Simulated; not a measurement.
AlAs: changes ranked by their effect on the pressure

```yaml
crystal:
  lattice:
    - [0.00000, 2.83040, 2.83040]
    - [2.83040, 0.00000, 2.83040]
    - [2.83040, 2.83040, 0.00000]
  atoms:
    - { symbol: Al, position: [0.00000, 0.00000, 0.00000] }
    - { symbol: As, position: [0.75000, 0.75000, 0.75000] }
```

Atoms are numbered in the order listed.

The cell is COD entry 1540257, as deposited and not checked against the literature; nothing was relaxed.

Level of theory: DFT, PBE, all-electron LAPW, scalar-relativistic.

Settings: a Γ-centred 10×10×10 k mesh, Fermi–Dirac smearing of 0.05 eV, basis error target 0.5 meV/atom, no spin polarisation.

In this reference run the pressure is 2.6 GPa (positive in compression). Each change below is made alone, on the same k mesh, with fractional coordinates held unless an atom is moved; x, y and z are the Cartesian axes.

Problem. One change shifts the pressure by +1.6 GPa. Which?
A. volume scaled by 1.01
B. equal xy, yz and zx engineering shear strains of -1 %
C. volume scaled by 0.99
D. volume scaled by 0.98
E. volume scaled by 1.02
F. functional lda

Solution. D. The others give: equal xy, yz and zx engineering shear strains of -1 %, 0.0 GPa; volume scaled by 0.99, +0.8 GPa; volume scaled by 1.02, -1.5 GPa; functional lda, -3.8 GPa; volume scaled by 1.01, -0.8 GPa.

Timing: 7 timed runs behind this (inputs of 2 atoms) took 9.4 to 52 s of wall time each (median 11 s), on one thread of Arm Neoverse V1 or Intel Xeon 6975P-C (Granite Rapids), where recorded. Launch command of the longest: `dft run input.yaml --threads 1 --pin off --max-ram 3072MiB --backend cpu --events-out ev --progress --plain --runs-dir out`. Some hosts were shared, so the times are rough. The program was a development build.
